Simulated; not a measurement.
**How the vibrations of ZnNi change with volume**

Theory: DFT PBEsol, scalar-relativistic, plane waves, PAW. Plane waves to 420 eV; Γ-centred k mesh 14×14×14; Fermi-Dirac smearing of 0.15 eV. No spin polarisation. Phonons by linear response, acoustic sum rule imposed.

Relaxed structure:
```
Zn Ni
1.0
     2.84290    0.00000    0.00000
     0.00000    2.84290    0.00000
     0.00000    0.00000    2.84290
Zn Ni
1 1
Direct
  0.50000 0.50000 0.50000
  0.00000 0.00000 0.00000
```

In a metal, frequencies depend on the k mesh and the smearing, soft modes most. Spin polarisation was left out, and a magnetic state may lie lower.

Cells at 0.98 and 1.02 times the equilibrium volume were relaxed in shape and atoms as far as symmetry leaves them free; γ = −d ln ν / d ln V, modes matched by rank.

Question: Give the optical frequencies at Γ (cm⁻¹) at the three volumes and the mode Grüneisen parameters.

Answer:
| 0.98 V | V | 1.02 V | γ | degeneracy |
| --- | --- | --- | --- | --- |
| 261 | 251 | 241 | 2.02 | 3 |

Question: What pressures hold the two strained cells, and what bulk modulus follows?

Answer: 3.63 GPa at 0.98 V and -3.23 GPa at 1.02 V, so B = −dP/d ln V ≈ 171 GPa.

Wall-clock times, where recorded: PBEsol single point (2 runs, 2 atoms), 2.6 to 3 s each; PBEsol cell relaxation (2 atoms), 11 s; PBEsol phonon run (3 runs), 30 to 32 s each. They ran on one thread of Arm Neoverse V2. This isn't a like-for-like benchmark. The hosts were shared, so the times are rough. The program was a development build.
